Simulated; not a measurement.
# CdTe (F-43m): settings compared

One crystal, CdTe, is run at these levels: PBE, LDA; tasks: band structure, single point, equation of state.

Program: an electronic-structure code. These are calculated values, not measurements. Logs are shortened: lines on timing, memory, paths and dates and some standing lists are left out, and cuts for length are marked.

**What was measured.**

A printed reference work, data compilation reports, for a bulk crystal of CdTe at 0 K: band gap 1.607 eV.

The runs below are set against these values where they give the same quantity.

### Step 1. Starting point

Symmetry: F-43m, No. 216, cubic system. Conventional cell: a = 6.410 Å, b = 6.410 Å, c = 6.410 Å, α = 90.00°, β = 90.00°, γ = 90.00°. Te (site symmetry -43m) is surrounded by 4 Cd at 2.78 Å. Around Cd (site symmetry -43m) lie 4 Te at 2.78 Å.

### Step 2. Band structure, PBE

Contents of input.yaml:

```yaml
crystal:
  lattice:
    - [0.0, 3.205, 3.205]
    - [3.205, 0.0, 3.205]
    - [3.205, 3.205, 0.0]
  atoms:
    - { symbol: Te, position: [0.75, 0.75, 0.75] }
    - { symbol: Cd, position: [0.0, 0.0, 0.0] }
hamiltonian:
  xc: pbe
  pseudopotentials: { kind: paw, level: accurate }
kpoints:
  mp_grid: { grid: [7, 7, 7] }
  band_path:
    path:
      - [[0.0, 0.0, 0.0], [0.5, 0.0, 0.5], [0.5, 0.25, 0.75], [0.375, 0.375, 0.75], [0.0, 0.0, 0.0], [0.5, 0.5, 0.5], [0.625, 0.25, 0.625], [0.5, 0.25, 0.75], [0.5, 0.5, 0.5], [0.375, 0.375, 0.75]]
      - [[0.625, 0.25, 0.625], [0.5, 0.0, 0.5]]
    npoints: 14
scf:
  occupations: { method: fermi_dirac, width: 0.05 }
  n_extra_bands: 6
output:
  forces: true
  stress: true
  eigenvalues: true
  fatbands: false
```

Potentials or basis: built-in PAW earlier set.

On the command line:

```bash
dft run input.yaml --threads 2 --pin off --max-ram 5120MiB --backend cpu --events-out ev --progress --plain --runs-dir out
```

The log of the run:

```text
Warning: RAYON_NUM_THREADS=2 ignored (pool sized by the plan → 2); use --threads N
scf.n_extra_bands = 6 over 18 filled bands (N_el = 36.0): the run solves 24 bands
Engine: dft, aarch64-unknown-linux-gnu
Pseudopotentials: kind: paw, level: accurate
Pseudopotential: Te, paw, valence charge 16, recommended cutoff 430 eV (normal), Te.paw#accurate
Pseudopotential: Cd, paw, valence charge 20, recommended cutoff 620 eV (high), Cd.paw
Functional definition: PBE
  parameter kappa = 0.804
  parameter beta = 0.06672455060314922
  exchange = pbe_x(kappa = kappa, mu = beta*pi^2/3)
  correlation = pbe_c(beta = beta)
Crystal: 2 atoms, lattice volume = 65.844 Å³
Basis set: ecut = 620 eV, 2277 PW (Γ), exchange–correlation on 80×80×80 points (8 copies of the dense FFT grid, shifted against one another)
Bands: 24, of which v1, the nominal top of the filled ones, is band 18 counted from 1 (17 counted from 0)
Symmetry: 24 space group operations
Space group: F-43m (ITA 216), of the structure as read, at distance tolerance 4.0e-5 Å
k-points: 20 of 343 (time reversal used)
Non-local potential: Te, projectors of the file, l = 0: 3, l = 1: 3, l = 2: 3, l = 3: 2, l = 4: 1
Non-local potential: Cd, projectors of the file, l = 0: 3, l = 1: 3, l = 2: 2, l = 3: 2
PAW form: soft (Blöchl's): semilocal exchange-correlation on the pseudo side does not see the compensation charge
PAW one-centre angular grid: Te, 590 points (default); XC on 64 Gauss nodes
PAW one-centre angular grid: Cd, 590 points (default); XC on 64 Gauss nodes
Initial density: superposition of atomic densities (chi_scale 0.1, normalization cell, long waves kept (reshape's long-wave potential 0.00 eV rms))
Initial wavefunctions: pseudopotential atomic-orbital guess
Functional: x = pbe(κ = 0.804, μ = 0.2195149727645171), c = pbe(β = 0.06672455060314922)
SCF iter   1: F=—  HF=-15236.777528 eV  |F-HF|=—  |Δ(HF+E_count)|=         —  Δρ=2.38e-2  dr2=2.54e-1  ethr=3.10e-3  ⟨swp⟩=4.9  Hψ=1930  notcnv=0  defer=3
preconditioner: auto → none  [insulator: Δε(μ)=0.868 eV  Ē_g=13.086 eV  σ=0.050 eV  W_gap=1.00  n_scr=14 (ndim 8)  ℏωp=19.4 eV  f_vac=0.146  D(μ)=0.00/eV (n_scr^D=0)  ε∞_Penn≈3.2]
SCF iter   2: F=—  HF=-15236.719080 eV  |F-HF|=—  |Δ(HF+E_count)|=   5.84e-2  Δρ=1.00e-2  dr2=5.03e-2  ethr=7.06e-4  ⟨swp⟩=2.9  Hψ=1056  notcnv=0  defer=29
SCF iter   3: F=—  HF=-15236.713615 eV  |F-HF|=—  |Δ(HF+E_count)|=   5.47e-3  Δρ=4.18e-3  dr2=7.86e-3  ethr=1.40e-4  ⟨swp⟩=2.0  Hψ=702  notcnv=0  defer=29
SCF iter   4: F=—  HF=-15236.713194 eV  |F-HF|=—  |Δ(HF+E_count)|=   4.21e-4  Δρ=7.59e-4  dr2=1.52e-4  ethr=2.18e-5  ⟨swp⟩=3.0  Hψ=1082  notcnv=0  defer=29
SCF iter   5: F=—  HF=-15236.713279 eV  |F-HF|=—  |Δ(HF+E_count)|=   8.47e-5  Δρ=1.18e-4  dr2=4.04e-6  ethr=4.21e-7  ⟨swp⟩=3.0  Hψ=800  notcnv=0  defer=29
SCF iter   6: F=—  HF=-15236.713292 eV  |F-HF|=—  |Δ(HF+E_count)|=   1.36e-5  Δρ=1.79e-5  dr2=3.36e-7  ethr=1.12e-8  ⟨swp⟩=2.0  Hψ=732  notcnv=0  defer=29
SCF iter   7: F=-15236.713292 eV  HF=-15236.713292 eV  |F-HF|=3.44e-9  |Δ(HF+E_count)|=   1.30e-7  Δρ=4.64e-6  dr2=8.01e-9  ethr=2.78e-10  ⟨swp⟩=8.7  Hψ=2202  notcnv=0
SCF 1 converged in 7 iterations: F = -15236.713292 eV  dr2 = 8.01e-9
NSCF: frozen V_eff on 142 k-points
SCF converged after 7 iterations
Free energy (F): -15236.713292 eV
Harris-Foulkes:  -15236.713292 eV  (|F-HF|=3.44e-9)
Internal energy: -15236.713291 eV  (E = F + TS)
E sigma→0 (E₀):  -15236.713291 eV
Entropy (-TS):   -0.000002 eV (-0.001 meV/atom)
Fermi energy:    8.273407 eV
--- Per-component energies (eV) ---
  E_band       = -780.746091
  E_kinetic    = 946.147289
  E_local      = -8100.982942  (includes V_loc(G=0)·N_el)
  E_nonlocal   = 2222.946155
  E_hartree    = 2796.407622
  E_xc         = -575.044563
  E_vxc        = -397.198045  (∫ρ·V_xc dr)
  E_paw        = -8571.441490  (= ΣΔE_a, less E_core_relax)
  E_vpaw       = -1044.466363  (= ΣTr[D̂ρ^β], less what the cores' own moments, if any, meet on the grid)
  E_core_relax = -0.000069  (the energy of the cores' relaxation)
  E_aug_tail   = 0.000008  (compensation charges beyond the density's cutoff)
  E_ewald      = -3954.745301
  E_smearing   = -0.000002  (= −TS)
  E_closure    = 0.000000  (closes the sum)
  Σ components = -15236.713292   (vs F -15236.713292, Δ=0.00e0)
--- Forces (eV/Å), atoms counted from 1 ---
  atom   1  Te     0.00000000    -0.00000000     0.00000000
  atom   2  Cd    -0.00000000     0.00000000     0.00000000
  max |Σ_I F_I| component: 5.55e-17 eV/Å
--- Stress (GPa, compression-positive) ---
        4.262492       0.000000      -0.000000
        0.000000       4.262492       0.000000
       -0.000000       0.000000       4.262492
  P = ⅓ Tr σ = 4.2625 GPa (42.625 kbar)
--- Band table (eV; the first three rows and the last of 20) ---
  k-point 0: bands = ["-94.3982", "-55.4527", "-55.4527", "-55.4527", "-28.2859", "-28.2859", "-28.2859", "-28.2765", "-28.2765", "-3.5619", "-0.5919", "-0.5919", "-0.5919", "-0.3059", "-0.3059", "7.8076", "7.8076", "7.8076", "8.6774", "12.4044", "12.4044", "12.4044", "15.3077", "17.3432"]
  k-point 1: bands = ["-94.3982", "-55.4527", "-55.4527", "-55.4527", "-28.2859", "-28.2859", "-28.2859", "-28.2765", "-28.2765", "-3.4809", "-0.5763", "-0.5763", "-0.5296", "-0.3072", "-0.3072", "6.3356", "7.6209", "7.6209", "9.6442", "12.4521", "12.6820", "12.6820", "16.1858", "16.4460"]
  k-point 2: bands = ["-94.3982", "-55.4528", "-55.4527", "-55.4527", "-28.2860", "-28.2857", "-28.2857", "-28.2764", "-28.2764", "-3.2981", "-0.5449", "-0.5449", "-0.3130", "-0.3054", "-0.3054", "4.5907", "7.2634", "7.2634", "9.8317", "13.0238", "13.0238", "13.6255", "15.9685", "16.4617"]
  k-point 19: bands = ["-94.3982", "-55.4528", "-55.4528", "-55.4527", "-28.2861", "-28.2857", "-28.2853", "-28.2765", "-28.2761", "-3.0145", "-0.4662", "-0.4501", "-0.3405", "-0.3032", "0.2901", "3.4792", "5.1529", "5.8797", "11.5309", "12.6644", "13.7693", "14.5635", "16.7968", "18.1128"]
```

It took 11 s on 2 threads of Arm Neoverse V1, shared host; peak memory 0.48 GiB.

What came out:

```yaml
Free_energy: -15236.7133 eV
Pressure: 4.3 GPa
Band_gap_on_the_k_mesh: 0.87 eV, direct
Band_gap_along_the_path: 0.87 eV, direct
```

Levels at the corners of the path, in eV from the valence-band top:
| point | band 15 | band 16 | band 17 | band 18 | band 19 | band 20 | band 21 | band 22 |
| --- | --- | --- | --- | --- | --- | --- | --- | --- |
| Γ | -8.11 | 0.00 | 0.00 | 0.00 | 0.87 | 4.60 | 4.60 | 4.60 |
| X | -7.58 | -4.46 | -1.98 | -1.98 | 2.54 | 2.67 | 9.00 | 9.31 |
| W | -7.49 | -4.34 | -2.45 | -2.33 | 4.37 | 4.68 | 5.61 | 6.30 |
| K | -7.53 | -4.36 | -2.70 | -1.64 | 2.88 | 4.57 | 7.42 | 7.55 |
| Γ | -8.11 | 0.00 | 0.00 | 0.00 | 0.87 | 4.60 | 4.60 | 4.60 |
| L | -7.73 | -4.61 | -0.82 | -0.82 | 1.86 | 5.20 | 5.20 | 7.08 |
| U | -7.53 | -4.36 | -2.70 | -1.64 | 2.88 | 4.57 | 7.42 | 7.55 |
| W | -7.49 | -4.34 | -2.45 | -2.33 | 4.37 | 4.68 | 5.61 | 6.30 |
| L | -7.73 | -4.61 | -0.82 | -0.82 | 1.86 | 5.20 | 5.20 | 7.08 |
| K | -7.53 | -4.36 | -2.70 | -1.64 | 2.88 | 4.57 | 7.42 | 7.55 |
| U | -7.53 | -4.36 | -2.70 | -1.64 | 2.88 | 4.57 | 7.42 | 7.55 |
| X | -7.58 | -4.46 | -1.98 | -1.98 | 2.54 | 2.67 | 9.00 | 9.31 |

Caveat: spin-orbit coupling is left out, which moves the levels of the heavy elements.

### Step 3. Single point, PBE, 30.95 Å³/atom (volume scaled by 0.94)

Contents of input.yaml:

```yaml
crystal:
  lattice:
    - [0.0, 3.1395734784, 3.1395734784]
    - [3.1395734784, 0.0, 3.1395734784]
    - [3.1395734784, 3.1395734784, 0.0]
  atoms:
    - { symbol: Te, position: [0.75, 0.75, 0.75] }
    - { symbol: Cd, position: [0.0, 0.0, 0.0] }
hamiltonian:
  xc: pbe
  pseudopotentials: { kind: paw, source: dft }
kpoints:
  mp_grid: { grid: [7, 7, 7] }
scf:
  occupations: { method: fermi_dirac, width: 0.05 }
output:
  forces: true
  stress: true
  eigenvalues: true
```

Potentials or basis: built-in PAW earlier set.

On the command line:

```bash
dft run input.yaml --threads 2 --pin off --max-ram 5120MiB --backend cpu --events-out ev --progress --plain --runs-dir out
```

The log of the run:

```text
Warning: RAYON_NUM_THREADS=2 ignored (pool sized by the plan → 2); use --threads N
[... 1 set-up line as earlier in the session ...]
Pseudopotentials: kind: paw
Pseudopotential: Te, paw, valence charge 16, recommended cutoff 640 eV (normal), Te.paw
Pseudopotential: Cd, paw, valence charge 20, recommended cutoff 520 eV (normal), Cd.paw
[... 5 set-up lines as earlier in the session ...]
Crystal: 2 atoms, lattice volume = 61.893 Å³
Basis set: ecut = 640 eV, 2229 PW (Γ), exchange–correlation on 80×80×80 points (8 copies of the dense FFT grid, shifted against one another)
Bands: 22, of which v1, the nominal top of the filled ones, is band 18 counted from 1 (17 counted from 0)
[... 2 set-up lines as earlier in the session ...]
k-points: 20 of 343 (time reversal used)
Non-local potential: Te, projectors of the file, l = 0: 2, l = 1: 2, l = 2: 3, l = 3: 2
[... 7 set-up lines as earlier in the session ...]
SCF iter   1: F=—  HF=-15239.042231 eV  |F-HF|=—  |Δ(HF+E_count)|=         —  Δρ=2.41e-2  dr2=2.45e-1  ethr=3.10e-3  ⟨swp⟩=5.5  Hψ=2063  notcnv=0
preconditioner: auto → none  [insulator: Δε(μ)=1.052 eV  Ē_g=12.010 eV  σ=0.050 eV  W_gap=1.00  n_scr=14 (ndim 8)  ℏωp=20.0 eV  f_vac=0.122  D(μ)=0.00/eV (n_scr^D=0)  ε∞_Penn≈3.8]
SCF iter   2: F=—  HF=-15238.991266 eV  |F-HF|=—  |Δ(HF+E_count)|=   5.10e-2  Δρ=1.08e-2  dr2=5.37e-2  ethr=6.81e-4  ⟨swp⟩=4.0  Hψ=1078  notcnv=0
SCF iter   3: F=—  HF=-15238.986093 eV  |F-HF|=—  |Δ(HF+E_count)|=   5.17e-3  Δρ=4.67e-3  dr2=9.10e-3  ethr=1.49e-4  ⟨swp⟩=2.1  Hψ=684  notcnv=0
SCF iter   4: F=—  HF=-15238.985116 eV  |F-HF|=—  |Δ(HF+E_count)|=   9.77e-4  Δρ=6.61e-4  dr2=1.12e-4  ethr=2.53e-5  ⟨swp⟩=2.8  Hψ=998  notcnv=0
SCF iter   5: F=—  HF=-15238.985126 eV  |F-HF|=—  |Δ(HF+E_count)|=   9.53e-6  Δρ=8.90e-5  dr2=2.89e-6  ethr=3.12e-7  ⟨swp⟩=2.2  Hψ=834  notcnv=0
SCF iter   6: F=—  HF=-15238.985129 eV  |F-HF|=—  |Δ(HF+E_count)|=   3.84e-6  Δρ=3.13e-5  dr2=3.76e-7  ethr=8.04e-9  ⟨swp⟩=2.0  Hψ=749  notcnv=0
SCF iter   7: F=-15238.985129 eV  HF=-15238.985129 eV  |F-HF|=1.12e-8  |Δ(HF+E_count)|=   1.29e-7  Δρ=5.78e-6  dr2=1.28e-8  ethr=2.78e-10  ⟨swp⟩=8.1  Hψ=2360  notcnv=0
SCF 1 converged in 7 iterations: F = -15238.985129 eV  dr2 = 1.28e-8
SCF converged after 7 iterations
Free energy (F): -15238.985129 eV
Harris-Foulkes:  -15238.985129 eV  (|F-HF|=1.12e-8)
Internal energy: -15238.985129 eV  (E = F + TS)
E sigma→0 (E₀):  -15238.985129 eV
Entropy (-TS):   -0.000000 eV (-0.000 meV/atom)
Fermi energy:    9.781750 eV
--- Per-component energies (eV) ---
  E_band       = -736.899632
  E_kinetic    = 1297.006623
  E_local      = -7210.927409  (includes V_loc(G=0)·N_el)
  E_nonlocal   = 1104.848967
  E_hartree    = 2513.154441
  E_xc         = -627.142825
  E_vxc        = -476.488509  (∫ρ·V_xc dr)
  E_paw        = -8278.765708  (= ΣΔE_a)
  E_vpaw       = -477.648412  (= ΣTr[D̂ρ^β])
  E_aug_tail   = 0.000217  (compensation charges beyond the density's cutoff)
  E_ewald      = -4037.159435
  E_smearing   = -0.000000  (= −TS)
  E_closure    = -0.000000  (closes the sum)
  Σ components = -15238.985129   (vs F -15238.985129, Δ=0.00e0)
--- Forces (eV/Å), atoms counted from 1 ---
  atom   1  Te     0.00000000     0.00000000     0.00000000
  atom   2  Cd    -0.00000000     0.00000000    -0.00000000
  max |Σ_I F_I| component: 9.25e-17 eV/Å
--- Stress (GPa, compression-positive) ---
        8.114747      -0.000000      -0.000000
        0.000000       8.114747       0.000000
       -0.000000       0.000000       8.114747
  P = ⅓ Tr σ = 8.1147 GPa (81.147 kbar)
--- Band table (eV; the first three rows and the last of 20) ---
  k-point 0: bands = ["-93.1727", "-54.2281", "-54.2281", "-54.2281", "-27.0198", "-27.0198", "-27.0198", "-27.0074", "-27.0074", "-2.5480", "0.5637", "0.5637", "0.5637", "0.9018", "0.9018", "9.2211", "9.2211", "9.2211", "10.2833", "13.7618", "13.7618", "13.7618"]
  k-point 1: bands = ["-93.1727", "-54.2281", "-54.2281", "-54.2281", "-27.0198", "-27.0197", "-27.0197", "-27.0074", "-27.0074", "-2.4553", "0.5822", "0.5822", "0.6292", "0.9001", "0.9001", "7.6835", "9.0084", "9.0084", "11.2170", "13.8694", "14.0644", "14.0644"]
  k-point 2: bands = ["-93.1727", "-54.2282", "-54.2281", "-54.2281", "-27.0199", "-27.0195", "-27.0195", "-27.0073", "-27.0073", "-2.2454", "0.6194", "0.6194", "0.8688", "0.9021", "0.9021", "5.7882", "8.6064", "8.6064", "11.3261", "14.4204", "14.4204", "15.1836"]
  k-point 19: bands = ["-93.1727", "-54.2282", "-54.2282", "-54.2282", "-27.0200", "-27.0196", "-27.0189", "-27.0074", "-27.0069", "-1.9200", "0.7104", "0.7317", "0.8596", "0.9030", "1.5946", "4.5703", "6.2649", "7.0609", "12.9736", "14.1779", "15.2563", "15.9921"]
```

Wall time 2.7 s (2 threads of Arm Neoverse V1, shared host); peak memory 0.33 GiB.

Results:

* Free energy: -15238.9851 eV
* Pressure: 8.1 GPa
* Band gap on the k mesh: 1.06 eV, direct

Caveat: odd divisions of the mesh miss points on the zone boundary, where band edges often lie, so the gap on the mesh can be too wide; spin-orbit coupling is left out, which moves the levels of the heavy elements.

### Step 4. Single point, PBE, 31.60 Å³/atom (volume scaled by 0.96)

Edit input.yaml of step 3 so:

```diff
@@ -2,5 +2,5 @@
   lattice:
-    - [0.0, 3.1395734784, 3.1395734784]
-    - [3.1395734784, 0.0, 3.1395734784]
-    - [3.1395734784, 3.1395734784, 0.0]
+    - [0.0, 3.1616838793, 3.1616838793]
+    - [3.1616838793, 0.0, 3.1616838793]
+    - [3.1616838793, 3.1616838793, 0.0]
   atoms:
```

On the command line:

```bash
dft run input.yaml --threads 2 --pin off --max-ram 5120MiB --backend cpu --events-out ev --progress --plain --runs-dir out
```

Run time: 2.9 s. Hardware: 2 threads of Arm Neoverse V1, shared host; peak memory 0.34 GiB.

It converged, with:

```
Free energy            : -15239.0459 eV
Pressure               : 6.7 GPa
Band gap on the k mesh : 1.00 eV, direct
```

Caveat: odd divisions of the mesh miss points on the zone boundary, where band edges often lie, so the gap on the mesh can be too wide; spin-orbit coupling is left out, which moves the levels of the heavy elements.

(Continued in part 2 of 2.)
